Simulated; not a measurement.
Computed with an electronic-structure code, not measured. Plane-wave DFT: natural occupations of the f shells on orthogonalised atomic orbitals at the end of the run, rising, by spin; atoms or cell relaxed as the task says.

```
cell
1.0
     3.8193    6.6152    0.0000
    -3.8193    6.6152    0.0000
     0.0000    4.4101    6.3701
Ho Y O F
1 7 8 8
Direct
  0.2592 0.2592 0.2225
  0.2592 0.7592 0.2225
  0.7592 0.2592 0.2225
  0.7592 0.7592 0.2225
  0.7408 0.7408 0.7775
  0.7408 0.2408 0.7775
  0.2408 0.7408 0.7775
  0.2408 0.2408 0.7775
  0.3782 0.3782 0.8654
  0.3782 0.8782 0.8654
  0.8782 0.3782 0.8654
  0.8782 0.8782 0.8654
  0.6218 0.6218 0.1346
  0.6218 0.1218 0.1346
  0.1218 0.6218 0.1346
  0.1218 0.1218 0.1346
  0.8701 0.8701 0.3898
  0.8701 0.3701 0.3898
  0.3701 0.8701 0.3898
  0.3701 0.3701 0.3898
  0.1299 0.1299 0.6102
  0.1299 0.6299 0.6102
  0.6299 0.1299 0.6102
  0.6299 0.6299 0.6102
```

Starting moments (μB): Ho 4; others 0.

cell charge: 0 e
spin: collinear
scf start: searched state
lower state search: off
functional: PBE
wave cutoff: 420 eV
k mesh: 2, 2, 2
k shift: 0, 0, 0 mesh steps
gaussian smearing: 0.02 eV
task: relax atoms

```
hubbard element  hubbard shell  hubbard u eff (eV)
             Ho              f                   6
```

Task: How are the f shells occupied at the end?

Result: 

| shell atom | shell element | shell spin | shell occupation 1 (e) | shell occupation 2 (e) | shell occupation 3 (e) | shell occupation 4 (e) | shell occupation 5 (e) | shell occupation 6 (e) | shell occupation 7 (e) |
| --- | --- | --- | --- | --- | --- | --- | --- | --- | --- |
| 1 | Ho | up | 1 | 1 | 1 | 1 | 1 | 1 | 1 |
| 1 | Ho | down | 0.01 | 0.01 | 0.01 | 0.02 | 1 | 1 | 1 |

Caveats: occupations loosely converged; open f or d shells may hold a state above the lowest; the supercell is small; a known weakness of the program can leave open 4f or 5f shells on a higher state.

Timing: 5 timed runs behind this needed 1.9 to 46 s of wall time each (median 17 s), on 8 threads of Arm Neoverse V1. Among them: PBE single point (24 atoms), 1.9 s; PBE cell relaxation (6 atoms), 17 s; PBE+U relaxation (24 atoms), 19 s; PBE phonon run, 46 s. Launch command: `dft run input.yaml --threads 8 --pin off --max-ram 14336MiB --backend cpu --events-out ev --progress --plain --runs-dir out`. This isn't a like-for-like benchmark. The hosts were shared with other jobs. The program was a development build.
